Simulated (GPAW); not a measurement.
# TePb (Fm-3m) in GPAW: notebook

The runs below take TePb through band structure, equation of state, with optPBE-vdW, LDA, SCAN, optB88-vdW, vdW-DF2.

Everything below comes from runs of GPAW 26.7.0. Logs are shortened: lines on timing, memory, paths and dates and some standing lists are left out, and cuts for length are marked. The log counts tension as positive stress, the text compression.

**Experimental background.**

From a printed reference work, monograph, for a bulk crystal of TePb at 4.2 K: band gap 0.19 eV (direct).

How close the calculation comes is told below.

## 1. The crystal as given

It takes space group Fm-3m (No. 225, cubic). The conventional cell has a = 6.462 Å, b = 6.462 Å, c = 6.462 Å, α = 90.00°, β = 90.00°, γ = 90.00°. Around Pb (site symmetry m-3m) lie 6 Te at 3.23 Å. Te (site symmetry m-3m) is surrounded by 6 Pb at 3.23 Å.

## 2. Band structure, optPBE-vdW, spin-orbit coupling, no magnetisation

Contents of run.py:

```python
import numpy as np
from ase.dft.bandgap import bandgap
from ase.io import read, write
from gpaw import GPAW, PW
from gpaw.spinorbit import soc_eigenstates

atoms = read('POSCAR')

calc = GPAW(mode=PW(600),
            xc={'name': 'optPBE-vdW', 'backend': 'libvdwxc'},
            kpts={'size': (6, 6, 6), 'gamma': True},
            occupations={'name': 'fermi-dirac', 'width': 0.05},
            nbands=19,
            convergence={'density': 1e-05, 'energy': 1e-05},
            maxiter=150,
            txt='gpaw.txt')
atoms.calc = calc
energy = atoms.get_potential_energy()
forces = atoms.get_forces()
calc.write('gs.gpw')
write('result.traj', atoms)
print(f'Energy: {energy:.6f} eV')
print('Forces (eV/A):')
print(forces.round(4))
print('Fermi level:', round(calc.get_fermi_level(), 4), 'eV')
print(f'Gap: {bandgap(calc)[0]:.4f} eV, direct: {bandgap(calc, direct=True)[0]:.4f} eV')

path = atoms.cell.bandpath('GXWKGLUWLK,UX', npoints=100, eps=1e-4)
bs_calc = calc.fixed_density(kpts=path, symmetry='off', nbands=32,
                             convergence={'bands': 'CBM+6.0', 'eigenstates': 1e-6}, txt='bands.txt')
bs = bs_calc.band_structure()
bs.write('bs.json')
print(f'Gap on the path: {bandgap(bs_calc)[0]:.4f} eV')

soc = soc_eigenstates(bs_calc, theta=0, phi=0)
np.savetxt('soc_bands.dat', soc.eigenvalues(), fmt='%.4f')
mesh = soc_eigenstates('gs.gpw', theta=0, phi=0)
np.savetxt('soc_mesh.dat', mesh.eigenvalues(), fmt='%.4f')
print('Fermi level with spin-orbit coupling:', round(mesh.fermi_level, 4), 'eV')
```

Contents of POSCAR:

```
TePb
1.0
    0.0000000000      3.2310000000      3.2310000000
    3.2310000000      0.0000000000      3.2310000000
    3.2310000000      3.2310000000      0.0000000000
Pb Te
1 1
Direct
    0.0000000000      0.0000000000      0.0000000000
    0.5000000000      0.5000000000      0.5000000000
```

Potentials or basis: GPAW PAW data sets (gpaw-data 1.2.1), pw.

Run with:

```sh
> OMP_NUM_THREADS=1 python run.py
```

gpaw.txt:

```text
__  _  _
 | _ |_)|_||  |
 |__||  | ||/\| - 26.7.0

Input parameters:
  mode=PW(ecut=600.0),
  convergence={'density': 1e-05, 'energy': 1e-05},
  kpts=MonkhorstPack(size=(6, 6, 6), gamma=True),
  maxiter=150,
  nbands=19,
  occupations=Occupations(name='fermi-dirac', width=0.05),
  xc=XC(name='optPBE-vdW', backend='libvdwxc')

Diagonalizing LCAO Hamiltonian
Converting LCAO to pw mode

                 Te

       Pb

Atoms  # Å, Bohr magnetons
|   | symbol |        x |        y |        z |    initial magnetic moments |
|---|--------|----------|----------|----------|-----------------------------|
| 0 |     Pb | 0.000000 | 0.000000 | 0.000000 | ( 0.0000,  0.0000,  0.0000) |
| 1 |     Te | 3.231000 | 3.231000 | 3.231000 | ( 0.0000,  0.0000,  0.0000) |

Unit cell  # Å
| periodic |        x |        y |        z |  lengths |    angles |
|----------|----------|----------|----------|----------|-----------|
|      yes | 0.000000 | 3.231000 | 3.231000 | 4.569324 | 60.000000 |
|      yes | 3.231000 | 0.000000 | 3.231000 | 4.569324 | 60.000000 |
|      yes | 3.231000 | 3.231000 | 0.000000 | 4.569324 | 60.000000 |

Number of symmetries: 48
Symmetry operations  # r_c * U_cc + t_c -> r_c
|    | kind |            matrix            |
|----|------|------------------------------|
|  0 |  σ   |  1, 0, 0,  1, 0,-1,  1,-1, 0 |
|  1 |  C2  |  1, 0, 0,  1,-1, 0,  1, 0,-1 |
|  2 |  E   |  1, 0, 0,  0, 1, 0,  0, 0, 1 |
|  3 |  σ   |  1, 0, 0,  0, 0, 1,  0, 1, 0 |
|  4 |  C4  |  1, 0,-1,  1, 0, 0,  1,-1, 0 |
|  5 |  S6  |  1, 0,-1,  1,-1, 0,  1, 0, 0 |
|  6 |  σ   |  1, 0,-1,  0, 1,-1,  0, 0,-1 |
|  7 |  C3  |  1, 0,-1,  0, 0,-1,  0, 1,-1 |
|  8 |  S6  |  1,-1, 0,  1, 0, 0,  1, 0,-1 |
|  9 |  C4  |  1,-1, 0,  1, 0,-1,  1, 0, 0 |
| 10 |  C3  |  1,-1, 0,  0,-1, 1,  0,-1, 0 |
| 11 |  σ   |  1,-1, 0,  0,-1, 0,  0,-1, 1 |
| 12 |  σ   |  0, 1, 0,  1, 0, 0,  0, 0, 1 |
| 13 |  C4  |  0, 1, 0,  0, 1,-1, -1, 1, 0 |
| 14 |  C3  |  0, 1, 0,  0, 0, 1,  1, 0, 0 |
| 15 |  S6  |  0, 1, 0, -1, 1, 0,  0, 1,-1 |
| 16 |  C2  |  0, 1,-1,  1, 0,-1,  0, 0,-1 |
| 17 |  σ   |  0, 1,-1,  0, 1, 0, -1, 1, 0 |
| 18 |  S4  |  0, 1,-1,  0, 0,-1,  1, 0,-1 |
| 19 |  C4  |  0, 1,-1, -1, 1, 0,  0, 1, 0 |
| 20 |  C3  |  0, 0, 1,  1, 0, 0,  0, 1, 0 |
| 21 |  σ   |  0, 0, 1,  0, 1, 0,  1, 0, 0 |
| 22 |  S6  |  0, 0, 1,  0,-1, 1, -1, 0, 1 |
| 23 |  C4  |  0, 0, 1, -1, 0, 1,  0,-1, 1 |
| 24 |  S4  |  0, 0,-1,  1, 0,-1,  0, 1,-1 |
| 25 |  C3  |  0, 0,-1,  0, 1,-1,  1, 0,-1 |
| 26 |  C2  |  0, 0,-1,  0,-1, 0, -1, 0, 0 |
| 27 |  S6  |  0, 0,-1, -1, 0, 0,  0,-1, 0 |
| 28 |  S4  |  0,-1, 1,  1,-1, 0,  0,-1, 0 |
| 29 |  C4  |  0,-1, 1,  0, 0, 1, -1, 0, 1 |
| 30 |  C2  |  0,-1, 1,  0,-1, 0,  1,-1, 0 |
| 31 |  σ   |  0,-1, 1, -1, 0, 1,  0, 0, 1 |
| 32 |  C3  |  0,-1, 0,  1,-1, 0,  0,-1, 1 |
| 33 |  S6  |  0,-1, 0,  0, 0,-1, -1, 0, 0 |
| 34 |  S4  |  0,-1, 0,  0,-1, 1,  1,-1, 0 |
| 35 |  C2  |  0,-1, 0, -1, 0, 0,  0, 0,-1 |
| 36 |  C2  | -1, 1, 0,  0, 1, 0,  0, 1,-1 |
| 37 |  S6  | -1, 1, 0,  0, 1,-1,  0, 1, 0 |
| 38 |  S4  | -1, 1, 0, -1, 0, 1, -1, 0, 0 |
| 39 |  C3  | -1, 1, 0, -1, 0, 0, -1, 0, 1 |
| 40 |  S6  | -1, 0, 1,  0, 0, 1,  0,-1, 1 |
| 41 |  C2  | -1, 0, 1,  0,-1, 1,  0, 0, 1 |
| 42 |  C3  | -1, 0, 1, -1, 1, 0, -1, 0, 0 |
| 43 |  S4  | -1, 0, 1, -1, 0, 0, -1, 1, 0 |
| 44 |  C2  | -1, 0, 0,  0, 0,-1,  0,-1, 0 |
| 45 |  i   | -1, 0, 0,  0,-1, 0,  0, 0,-1 |
| 46 |  σ   | -1, 0, 0, -1, 1, 0, -1, 0, 1 |
[... 65 lines left out ...]
    |   6s |  2.000 |     -11.969 |    1.259 |
    |   6p |  2.000 |      -3.506 |    1.275 |
    |   5d | 10.000 |     -21.211 |    1.217 |
    |    s |        |      15.243 |    1.259 |
    |    p |        |      23.705 |    1.275 |
    |    d |        |       6.001 |    1.217 |

    Using partial waves for Pb as LCAO basis

  Te:
    name:    Tellurium
    Z:       52.0
    valence: 6
    core:    46
    charge:  0.0  # [|e|]
    compensation charges:
      type: gauss
      rc: 0.36  # [Å]
      lmax: 2
    cutoffs:
      filter: 2.09  # [Å]
      core: 3.17  # [Å]
    projectors
    | kind |    occ | energy [eV] | rcut [Å] |
    |------|--------|-------------|----------|
    |   5s |  2.000 |     -15.089 |    1.180 |
    |   5p |  4.000 |      -5.955 |    1.196 |
    |    s |        |      12.123 |    1.180 |
    |    p |        |      21.256 |    1.196 |
    |    d |        |       0.000 |    1.238 |

    Using partial waves for Te as LCAO basis

Reference energy: -752065.146798  # eV

eigensolver:
  PPCG
  Converge bands: occupied
  niter=2

density mixing:
  MSR1-Mixer
  Pratt-step length: 0.05
  Maximum mixing coefficient: 0.75
  Old densities: 10
  SVD Regularization: 0.005
  Good broyden scale: 1.0
  Trust region scale: 1.0
  Backstep threshold: 4.0
  History deletion threshold: 6.0
  Fourier metric: weight=20.0, sigma=0.015

occupation numbers:
  Fermi-Dirac:
    width: 0.0500  # eV

poisson solver:
  ecut: 4800.0  # eV

xc functional:
  name: vdW-optPBE with libvdwxc
  Mode: serial
  Semilocal: GGA_X_OPTPBE_VDW+LDA_C_PW with 2 nearest neighbor stencil
  Corresponding non-local functional: vdW-DF
  Local blocksize: 54 x 54 x 54
  PAW datasets: PBE

convergence criteria:
- Maximum integral of absolute [dens]ity change: 1e-05 electrons / valence electron
- Maximum [total energy] change in last 3 cyles: 1e-05 eV / valence electron
- Maximum integral of absolute [eigenst]ate change: 4e-08 eV^2 / valence electron
maximum number of iterations: 150

SCF iterations
|iter     | |      energy | eigst |  dens |
|---------|-|-------------|-------|-------|
|iter:   1| |  -55.921224 | -0.16 |       |
|iter:   2| |  -55.898357 | -1.97 | -1.32 |
|iter:   3| |  -55.812283 | -1.93 | -1.36 |
|iter:   4| |  -55.815278 | -3.47 | -1.99 |
|iter:   5| |  -55.816041 | -4.15 | -2.38 |
|iter:   6| |  -55.816075 | -5.87 | -3.22 |
|iter:   7| |  -55.816078c| -6.75 | -3.83 |
|iter:   8| |  -55.816078c| -7.78c| -4.62 |
|iter:   9| |  -55.816078c| -7.83c| -5.12c|

Converged in 9 steps
Energy contributions relative to reference atoms: (reference = -752065.146798)

Energy contributions:
  Kinetic:          23.114113
  Coulomb:         -22.521550
  Zero:             -0.307205
  External:          0.000000
  Xc:              -56.101427
  Entropy:          -0.000018
  Spinorbit:         0.000000
  ----------------------------
  Free energy:     -55.816087
  Extrapolated:    -55.816078

dipole moment: (-27.141307, -27.141307, -27.141307)  # |e|*Ang

Fermi level: 6.085
Eigenvalues  # (at kpt = [0.000, 0.000, 0.000])
| band index |      eig [eV] | occ [0-2] |
|------------|---------------|-----------|
|          0 |       -11.237 |     2.000 |
|        ... |               |           |
|          2 |       -11.223 |     2.000 |
|          3 |       -11.223 |     2.000 |
|          4 |       -11.223 |     2.000 |
|          5 |        -6.299 |     2.000 |
|          6 |         0.152 |     2.000 |
|          7 |         4.309 |     2.000 |
[... 9 lines left out ...]
|         17 |        13.511 |     0.000 |
|         18 |        13.796 |     0.000 |

Gap: 0.747 eV
Transition (v -> c):
  (s=0, k=15, n=9, [0.50, 0.50, 0.50]) -> (s=0, k=15, n=10, [0.50, 0.50, 0.50])
No difference between direct/indirect transitions

Forces  # eV/Ang
|        x |        y |        z |
|----------|----------|----------|
| -0.00000 |  0.00000 |  0.00000 |  # Pb   0
|  0.00000 | -0.00000 | -0.00000 |  # Te   1

# Writing to gs.gpw (mode='')
```

stdout:

```text
Energy: -55.816078 eV
Forces (eV/A):
[[-0.  0.  0.]
 [ 0. -0. -0.]]
Fermi level: 6.0845 eV
Gap: 0.7471 eV, direct: 0.7471 eV
Gap on the path: 0.7471 eV
Fermi level with spin-orbit coupling: 5.7403 eV
```

bands.txt:

```text
Diagonalizing LCAO Hamiltonian
Converting LCAO to pw mode
convergence criteria:
- Maximum integral of absolute [eigenst]ate change: 1e-06 eV^2 / valence electron
maximum number of iterations: 150

SCF iterations
|iter     | |      energy | eigst |  dens |
[... 108 lines left out ...]
         [0.3875    , 0.3875    , 0.725     ],
         [0.375     , 0.375     , 0.75      ],
         [0.625     , 0.25      , 0.625     ],
         [0.60416667, 0.20833333, 0.60416667],
         [0.58333333, 0.16666667, 0.58333333],
         [0.5625    , 0.125     , 0.5625    ],
         [0.54166667, 0.08333333, 0.54166667],
         [0.52083333, 0.04166667, 0.52083333],
         [0.5       , 0.        , 0.5       ]])),
  maxiter=150,
  nbands=32,
  occupations=Occupations(name='fermi-dirac', width=0.05),
  symmetry=Symmetry(point_group=False, time_reversal=False),
  xc=XC(name='optPBE-vdW', backend='libvdwxc')
```

Wall time 60 s (1 thread of AMD EPYC 9R14 (Zen 4), shared host); peak memory 0.41 GiB.

What came out:

```
Free energy             : -55.8161 eV
Band gap on the k mesh  : 0.20 eV, indirect (least direct gap 0.32 eV)
Band gap along the path : 0.15 eV, indirect (least direct gap 0.29 eV)
```

Levels at the corners of the path, in eV from the valence-band top:
```csv
point,band 18,band 19,band 20,band 21,band 22,band 23
Γ,-0.92,-0.92,-0.92,2.26,2.28,4.92
X,-3.24,-2.38,-2.38,3.44,3.44,4.32
W,-3.75,-0.33,-0.33,1.50,1.50,5.29
K,-2.62,-1.79,-1.79,2.95,2.95,4.21
Γ,-0.92,-0.92,-0.92,2.26,2.28,4.92
L,-0.59,-0.23,-0.23,0.16,0.16,1.45
U,-2.62,-1.79,-1.79,2.95,2.95,4.21
W,-3.75,-0.33,-0.33,1.50,1.50,5.29
L,-0.59,-0.23,-0.23,0.16,0.16,1.45
K,-2.62,-1.79,-1.79,2.95,2.95,4.21
U,-2.62,-1.79,-1.79,2.95,2.95,4.21
X,-3.24,-2.38,-2.38,3.44,3.44,4.32
```

Caveat: spin-orbit coupling was added after a scalar SCF, so levels and gaps hold it while energy, forces, pressure and moments don't; this program's spin-orbit splittings come out too wide for heavy elements; the PAW data sets were made with another functional, which shifts forces and pressure a little.

## 3. Equation of state, LDA

Contents of run.py:

```python
from ase.eos import EquationOfState
from ase.io import Trajectory, read
from ase.units import GPa
from gpaw import GPAW, PW

atoms = read('TePb.xyz')

traj = Trajectory('eos.traj', 'w')
volumes, energies = [], []
for x in [0.94, 0.96, 0.98, 1.0, 1.02, 1.04, 1.06]:
    a = atoms.copy()
    a.set_cell(atoms.cell * x**(1 / 3), scale_atoms=True)
    calc = GPAW(mode=PW(800),
                xc='LDA',
                kpts={'size': (6, 6, 6), 'gamma': True},
                occupations={'name': 'fermi-dirac', 'width': 0.05},
                setups='hgh',
                nbands=-9,
                convergence={'density': 1e-05, 'energy': 1e-05},
                maxiter=150,
                txt=f'eos-{x:.2f}.txt')
    a.calc = calc
    energies.append(a.get_potential_energy(force_consistent=True))
    volumes.append(a.get_volume())
    p = -a.get_stress()[:3].mean() / GPa
    calc.write(f'eos-{x:.2f}.gpw')
    traj.write(a)
    print(f'{x:.2f} {volumes[-1]:10.4f} A^3 {energies[-1]:14.6f} eV {p:9.3f} GPa', flush=True)

v0, e0, B = EquationOfState(volumes, energies, eos='birchmurnaghan').fit()
print(f'V0 = {v0:.4f} A^3, E0 = {e0:.6f} eV, B0 = {B / GPa:.2f} GPa')
```

Contents of TePb.xyz:

```xyz
2
Lattice="0.0000000000 3.2310000000 3.2310000000 3.2310000000 0.0000000000 3.2310000000 3.2310000000 3.2310000000 0.0000000000" Properties=species:S:1:pos:R:3 pbc="T T T"
Pb     0.0000000000      0.0000000000      0.0000000000
Te     3.2310000000      3.2310000000      3.2310000000
```

Potentials or basis: HGH pseudopotentials, pw.

Run with:

```sh
> OMP_NUM_THREADS=1 python run.py
```

Wall time 44 s (1 thread of AMD EPYC 9R14 (Zen 4), shared host); peak memory 0.21 GiB.

It converged, with:

| Property | Result |
| --- | --- |
| Equilibrium volume | 31.92 Å³/atom |
| Bulk modulus | 49 GPa |
| Pressure derivative of the bulk modulus | 4.5 |

Energy against volume, from the lowest point:
| volume (Å³/atom) | energy (meV/atom) |
| --- | --- |
| 31.706 | 0.00 |
| 32.380 | 0.77 |
| 33.055 | 5.55 |
| 33.730 | 13.89 |
| 34.404 | 25.41 |
| 35.079 | 39.76 |
| 35.753 | 56.62 |

Caveat: HGH potentials are hard and often keep d shells in the core, so these values are rough.

## 4. Equation of state, SCAN

run.py, as its differences from that of step 3:

```diff
@@ -12,8 +12,7 @@
     a.set_cell(atoms.cell * x**(1 / 3), scale_atoms=True)
-    calc = GPAW(mode=PW(800),
-                xc='LDA',
+    calc = GPAW(mode=PW(600),
+                xc='MGGA_X_SCAN+MGGA_C_SCAN',
                 kpts={'size': (6, 6, 6), 'gamma': True},
                 occupations={'name': 'fermi-dirac', 'width': 0.05},
-                setups='hgh',
-                nbands=-9,
+                nbands=19,
                 convergence={'density': 1e-05, 'energy': 1e-05},
```

TePb.xyz is that of step 3.

Potentials or basis: GPAW PAW data sets (gpaw-data 1.2.1), pw.

Run with:

```sh
> OMP_NUM_THREADS=1 python run.py
```

It took 4 min on 1 thread of AMD EPYC 9R14 (Zen 4), shared host; peak memory 1 GiB.

The run converged. Its results:

```yaml
Equilibrium_volume: "34.15 Å³/atom (rough: see the caveat)"
Bulk_modulus: 42 GPa (rough)
```

Energy against volume, from the lowest point:
| volume (Å³/atom) | energy (meV/atom) |
| --- | --- |
| 31.706 | 25.71 |
| 32.380 | 12.86 |
| 33.055 | 4.59 |
| 33.730 | 0.44 |
| 34.404 | 0.00 |
| 35.079 | 2.95 |
| 35.753 | 8.92 |

Caveat: the PAW data sets were made with another functional, which shifts forces and pressure a little. The run has no spin-orbit coupling, so splittings on Pb, Te are missing.

[end of part 1 of 2]
